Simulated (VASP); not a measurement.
# BeS: A learned difference between two levels of theory, by structures for the difference

BeS, F-43m (no. 216), 24 atoms in the cell. PBE, delta-learned machine-learned force field; PAW potentials S, Be (PBE set).

| Structures for the difference | Force error with the learned difference (meV/Å) | Force error of the base level alone (meV/Å) | Time for a frame with the difference (s) | Time for a frame at the target level (s) | Time (s) |
|---|---|---|---|---|---|
| 8 | 5.5 | 19.3 | 13.0 | 294.8 | 4860 |
| 16 | 4.3 | 19.3 | 9.9 | 309.2 | 7454 |

## Input of the first row

INCAR.step1:
```
PREC = Normal
ENCUT = 340
EDIFF = 1E-6
ISMEAR = 0
SIGMA = 0.05
ALGO = Normal
LREAL = Auto
LASPH = True
NELM = 80
NELMIN = 4
LWAVE = False
LCHARG = False
GGA = PE
KPAR = 4
IBRION = 11
ISIF = 2
NSW = 8
ISYM = 0
```

INCAR.step2, as INCAR.step1 but for:
```
+ LHFCALC = True
+ HFSCREEN = 0.2
+ PRECFOCK = Fast
```

INCAR.step3:
```
ML_LMLFF = True
ML_MODE = select
ML_ICRITERIA = 0
ML_CTIFOR = 0.002
LWAVE = False
LCHARG = False
```

INCAR.step4:
```
ML_LMLFF = True
ML_MODE = refit
LWAVE = False
LCHARG = False
```

INCAR.step7:
```
PREC = Normal
ENCUT = 340
EDIFF = 1E-6
ISMEAR = 0
SIGMA = 0.05
ALGO = Normal
LREAL = Auto
LASPH = True
NELM = 80
NELMIN = 4
LWAVE = False
LCHARG = False
GGA = PE
KPAR = 4
IBRION = 11
ISIF = 2
NSW = 8
ISYM = 0
ML_LMLFF = True
ML_MODE = delta
ML_OUTPUT_MODE = 1
```

KPOINTS.step1:
```
k-points
0
Monkhorst-Pack
  2 2 2
```

KPOINTS.step3:
```
k-points
0
Gamma
  1 1 1
```

POSCAR.fr.step1:
```
  0.397546394780    0.370340074001    0.252247031751
  0.379635023113    0.366901791745    0.593137059444
  0.374450362962    0.382185640454    0.920194808729
  0.388147169725    0.875717883211    0.251024086185
  0.397914505077    0.871674101337    0.581444885303
  0.387630314882    0.867663244699    0.920202559162
  0.888901430694    0.374668829470    0.253950353589
  0.899422299067    0.368205132298    0.582587461262
  0.889112468736    0.364947970766    0.929158375527
  0.898050127607    0.870443355596    0.244894147969
  0.886151540896    0.860506455168    0.585638736196
  0.875561187024    0.879985977437    0.915298799115
  0.014345375909    0.977632756247    0.003619870141
  0.011804155305    0.995439865661    0.336014062193
  0.004268807871    0.001895861312    0.658813688975
  0.989902589318    0.507418743220    0.011791004763
  0.021209724319    0.500087910003    0.330565743113
  0.997769964119    0.506290618887    0.669925566091
  0.497599508192    0.019677508526    0.998216908141
  0.508197681788    0.996329375451    0.340969842391
  0.511627736795    0.992278024057    0.676371600621
  0.517829612881    0.481847613909    0.007407248901
  0.516009109043    0.500143296625    0.340897954599
  0.518729213987    0.491258776406    0.666789362221

  0.400764326468    0.395505111328    0.234433020929
  0.401400437950    0.407426625426    0.563825813078
  0.401843563564    0.384930267956    0.904291830095
  0.389137815934    0.900319529101    0.235870492631
  0.396938499651    0.894794794270    0.568442086381
  0.382168910153    0.888796814342    0.911082938701
  0.891261234833    0.407627112692    0.232238874696
  0.907181054950    0.389269349095    0.570993480263
  0.894105908079    0.393191202419    0.901520283025
  0.893638901516    0.892739232818    0.241745482521
  0.904406526467    0.897727216112    0.565897650582
  0.894125192903    0.889225970216    0.904852718990
  0.004552832661    0.016508373617    0.989380866469
  0.020189068085    0.033317091736    0.318312682735
  0.018425068442    0.018143591280    0.663057128229
  0.022014787963    0.519008692281    0.979512884926
  0.026244620209    0.519762030627    0.322102329147
  0.032583990379    0.527004549970    0.649705940767
  0.510586363888    0.020188590555    0.979141124815
  0.523742761716    0.026133432549    0.315406938867
  0.528592339509    0.029252656406    0.643046457346
  0.503021992861    0.523626135011    0.998322306216
  0.520870633897    0.528826946842    0.309889954246
  0.535481105210    0.524658712451    0.644414351557

  0.388385716459    0.370158163131    0.227198954299
  0.392361106166    0.370359185917    0.561069583753
  0.389694791184    0.359853546901    0.902299147630
  0.387581056071    0.872022755507    0.231238446863
  0.390296184834    0.858623179049    0.556063813632
  0.390997119597    0.871813685352    0.898848300929
  0.876155522732    0.355812722891    0.242201365375
  0.888633943501    0.376726727686    0.561815351053
  0.885157815843    0.357788992879    0.908656064146
  0.888887727169    0.863228379988    0.236311814293
  0.881067884502    0.860911067065    0.576938716566
  0.886659738110    0.859354026086    0.907997941009
  0.027427340318    0.999669231152    0.979388599888
  0.006413374824    0.979665422078    0.328182907614
  0.022073675904    0.980479033496    0.655636877945
  0.014640492527    0.481478349377    0.990184241622
  0.007571484058    0.499266607445    0.305189451049
  0.010451508918    0.500750026534    0.644666158353
  0.526042891899    0.979066217521    0.985659971512
  0.529099017573    0.008121560829    0.299057725366
  0.508133821049    0.979548548231    0.649231378350
  0.512418332497    0.478240845664    0.987201751063
  0.518246059224    0.482661216235    0.321814693290
  0.524872027196    0.502628174697    0.638809342245

[... 45 lines left out ...]
  0.505169635856    0.027568388915    0.635964254754
  0.489479030467    0.498097763161    0.987939380091
  0.500861574792    0.504882618737    0.315869364157
  0.516620822706    0.501958625384    0.651716900689

  0.369915517867    0.322659201517    0.244393217107
  0.381808045130    0.328249789016    0.565498640824
  0.384060148472    0.319729311879    0.899347254916
  0.389279278140    0.830425678518    0.222373011078
  0.400229261915    0.812737519520    0.565623221859
  0.382877729714    0.812731345741    0.893982657941
  0.863774870942    0.348895142965    0.217222890944
  0.904583268994    0.318819933471    0.562813817639
  0.880771532922    0.330248793042    0.898746197278
  0.891991140349    0.835860021507    0.219991525315
  0.909861789365    0.834919318246    0.556248294325
  0.893504177390    0.840039165304    0.884153940993
  0.028917549746    0.922664005286    0.978263897842
  0.011340309861    0.981262197199    0.290022674239
  0.026074693031    0.960021008128    0.633793126480
  0.991275048225    0.486624181693    0.962119572750
  0.002013884708    0.464073562473    0.299440547423
  0.009773198851    0.440963234136    0.653067196592
  0.524112228059    0.952183955481    0.968302348646
  0.510951189722    0.935343672204    0.316638470485
  0.531378462001    0.939198725977    0.639285587764
  0.522476807185    0.444030755327    0.971255761894
  0.496851928761    0.456464171577    0.303414638797
  0.532880315842    0.435428273514    0.654259335250

  0.384301053294    0.293352648647    0.200823751316
  0.388425248379    0.289767643280    0.549366934058
  0.388594777428    0.271467291200    0.880701307767
  0.355859693672    0.798399792432    0.211623494410
  0.396187819119    0.813436375728    0.537608849658
  0.401139201461    0.770288861370    0.875914474265
  0.893430532843    0.311482926273    0.191412460708
  0.880297015548    0.306575533240    0.538369005279
  0.889150413876    0.286090393429    0.873903187237
  0.892163254699    0.794999711033    0.205883661056
  0.900616786996    0.789399939478    0.540743707964
  0.886849527392    0.812250325250    0.861607765701
  0.002830510005    0.933372716183    0.953670869241
  0.967498432896    0.944598369052    0.294415869540
  0.025623207609    0.930970743567    0.622154344263
  0.990019189818    0.448100228519    0.941986680265
  0.997347193315    0.425806187277    0.293152594913
  0.031582595813    0.427277034632    0.617916907315
  0.508886802915    0.895847722347    0.971166521667
  0.517931746677    0.915963670209    0.276783530832
  0.545837407579    0.894737584565    0.643317205335
  0.508462016004    0.408778701244    0.953906310753
  0.502255008410    0.435049141191    0.284894292969
  0.497705082118    0.434237877527    0.622427088090
```

POSCAR.fr.step2:
```
  0.397546394780    0.370340074001    0.252247031751
  0.379635023113    0.366901791745    0.593137059444
  0.374450362962    0.382185640454    0.920194808729
  0.388147169725    0.875717883211    0.251024086185
  0.397914505077    0.871674101337    0.581444885303
  0.387630314882    0.867663244699    0.920202559162
  0.888901430694    0.374668829470    0.253950353589
  0.899422299067    0.368205132298    0.582587461262
  0.889112468736    0.364947970766    0.929158375527
  0.898050127607    0.870443355596    0.244894147969
  0.886151540896    0.860506455168    0.585638736196
  0.875561187024    0.879985977437    0.915298799115
  0.014345375909    0.977632756247    0.003619870141
  0.011804155305    0.995439865661    0.336014062193
  0.004268807871    0.001895861312    0.658813688975
  0.989902589318    0.507418743220    0.011791004763
  0.021209724319    0.500087910003    0.330565743113
  0.997769964119    0.506290618887    0.669925566091
  0.497599508192    0.019677508526    0.998216908141
  0.508197681788    0.996329375451    0.340969842391
  0.511627736795    0.992278024057    0.676371600621
  0.517829612881    0.481847613909    0.007407248901
  0.516009109043    0.500143296625    0.340897954599
  0.518729213987    0.491258776406    0.666789362221

  0.400764326468    0.395505111328    0.234433020929
  0.401400437950    0.407426625426    0.563825813078
  0.401843563564    0.384930267956    0.904291830095
  0.389137815934    0.900319529101    0.235870492631
  0.396938499651    0.894794794270    0.568442086381
  0.382168910153    0.888796814342    0.911082938701
  0.891261234833    0.407627112692    0.232238874696
  0.907181054950    0.389269349095    0.570993480263
  0.894105908079    0.393191202419    0.901520283025
  0.893638901516    0.892739232818    0.241745482521
  0.904406526467    0.897727216112    0.565897650582
  0.894125192903    0.889225970216    0.904852718990
  0.004552832661    0.016508373617    0.989380866469
  0.020189068085    0.033317091736    0.318312682735
  0.018425068442    0.018143591280    0.663057128229
  0.022014787963    0.519008692281    0.979512884926
  0.026244620209    0.519762030627    0.322102329147
  0.032583990379    0.527004549970    0.649705940767
  0.510586363888    0.020188590555    0.979141124815
  0.523742761716    0.026133432549    0.315406938867
  0.528592339509    0.029252656406    0.643046457346
  0.503021992861    0.523626135011    0.998322306216
  0.520870633897    0.528826946842    0.309889954246
  0.535481105210    0.524658712451    0.644414351557

  0.388385716459    0.370158163131    0.227198954299
  0.392361106166    0.370359185917    0.561069583753
  0.389694791184    0.359853546901    0.902299147630
  0.387581056071    0.872022755507    0.231238446863
  0.390296184834    0.858623179049    0.556063813632
  0.390997119597    0.871813685352    0.898848300929
  0.876155522732    0.355812722891    0.242201365375
  0.888633943501    0.376726727686    0.561815351053
  0.885157815843    0.357788992879    0.908656064146
  0.888887727169    0.863228379988    0.236311814293
  0.881067884502    0.860911067065    0.576938716566
  0.886659738110    0.859354026086    0.907997941009
  0.027427340318    0.999669231152    0.979388599888
  0.006413374824    0.979665422078    0.328182907614
  0.022073675904    0.980479033496    0.655636877945
  0.014640492527    0.481478349377    0.990184241622
  0.007571484058    0.499266607445    0.305189451049
  0.010451508918    0.500750026534    0.644666158353
  0.526042891899    0.979066217521    0.985659971512
  0.529099017573    0.008121560829    0.299057725366
  0.508133821049    0.979548548231    0.649231378350
  0.512418332497    0.478240845664    0.987201751063
  0.518246059224    0.482661216235    0.321814693290
  0.524872027196    0.502628174697    0.638809342245

[... 45 lines left out ...]
  0.505169635856    0.027568388915    0.635964254754
  0.489479030467    0.498097763161    0.987939380091
  0.500861574792    0.504882618737    0.315869364157
  0.516620822706    0.501958625384    0.651716900689

  0.369915517867    0.322659201517    0.244393217107
  0.381808045130    0.328249789016    0.565498640824
  0.384060148472    0.319729311879    0.899347254916
  0.389279278140    0.830425678518    0.222373011078
  0.400229261915    0.812737519520    0.565623221859
  0.382877729714    0.812731345741    0.893982657941
  0.863774870942    0.348895142965    0.217222890944
  0.904583268994    0.318819933471    0.562813817639
  0.880771532922    0.330248793042    0.898746197278
  0.891991140349    0.835860021507    0.219991525315
  0.909861789365    0.834919318246    0.556248294325
  0.893504177390    0.840039165304    0.884153940993
  0.028917549746    0.922664005286    0.978263897842
  0.011340309861    0.981262197199    0.290022674239
  0.026074693031    0.960021008128    0.633793126480
  0.991275048225    0.486624181693    0.962119572750
  0.002013884708    0.464073562473    0.299440547423
  0.009773198851    0.440963234136    0.653067196592
  0.524112228059    0.952183955481    0.968302348646
  0.510951189722    0.935343672204    0.316638470485
  0.531378462001    0.939198725977    0.639285587764
  0.522476807185    0.444030755327    0.971255761894
  0.496851928761    0.456464171577    0.303414638797
  0.532880315842    0.435428273514    0.654259335250

  0.384301053294    0.293352648647    0.200823751316
  0.388425248379    0.289767643280    0.549366934058
  0.388594777428    0.271467291200    0.880701307767
  0.355859693672    0.798399792432    0.211623494410
  0.396187819119    0.813436375728    0.537608849658
  0.401139201461    0.770288861370    0.875914474265
  0.893430532843    0.311482926273    0.191412460708
  0.880297015548    0.306575533240    0.538369005279
  0.889150413876    0.286090393429    0.873903187237
  0.892163254699    0.794999711033    0.205883661056
  0.900616786996    0.789399939478    0.540743707964
  0.886849527392    0.812250325250    0.861607765701
  0.002830510005    0.933372716183    0.953670869241
  0.967498432896    0.944598369052    0.294415869540
  0.025623207609    0.930970743567    0.622154344263
  0.990019189818    0.448100228519    0.941986680265
  0.997347193315    0.425806187277    0.293152594913
  0.031582595813    0.427277034632    0.617916907315
  0.508886802915    0.895847722347    0.971166521667
  0.517931746677    0.915963670209    0.276783530832
  0.545837407579    0.894737584565    0.643317205335
  0.508462016004    0.408778701244    0.953906310753
  0.502255008410    0.435049141191    0.284894292969
  0.497705082118    0.434237877527    0.622427088090
```

6 further input files aren't shown.

Commands (each step's output is kept before the next begins):
```
cat potpaw_PBE.64/S/POTCAR potpaw_PBE.64/Be/POTCAR > POTCAR
# POSCAR.fr: 7 further structures after the one in POSCAR, taken evenly from ML_AB
cp INCAR.step1 INCAR
cp KPOINTS.step1 KPOINTS
cp POSCAR.step1 POSCAR
mpirun -np 4 vasp_std < POSCAR.fr > vasp.out
# POSCAR.fr: 7 further structures after the one in POSCAR, taken evenly from ML_AB
cp INCAR.step2 INCAR
mpirun -np 4 vasp_std < POSCAR.fr > vasp.out
# ML_AB written from the two interactive runs: energies, forces and stresses of the target level less those of the base level
cp INCAR.step3 INCAR
cp KPOINTS.step3 KPOINTS
cp POSCAR.step3 POSCAR
mpirun -np 4 vasp_gam > vasp.out
cp ML_ABN ML_AB
cp INCAR.step4 INCAR
mpirun -np 4 vasp_gam > vasp.out
# POSCAR.test: 7 further structures after the one in POSCAR, taken evenly from XDATCAR of a force-field run
cp INCAR.step1 INCAR
cp KPOINTS.step1 KPOINTS
cp POSCAR.step5 POSCAR
mpirun -np 4 vasp_std < POSCAR.test > vasp.out
# POSCAR.test: 7 further structures after the one in POSCAR, taken evenly from XDATCAR of a force-field run
cp INCAR.step2 INCAR
mpirun -np 4 vasp_std < POSCAR.test > vasp.out
cp ML_FFN ML_FF
# POSCAR.test: 7 further structures after the one in POSCAR, taken evenly from XDATCAR of a force-field run
cp INCAR.step7 INCAR
mpirun -np 4 vasp_std < POSCAR.test > vasp.out
```

Changes of the last row against the first:
```
(steps 1 and 2)
- NSW = 8
+ NSW = 16
```

VASP 6.6.1 took 4860 s on 4 cores (Intel Xeon Platinum 8488C (Sapphire Rapids)), a shared host.
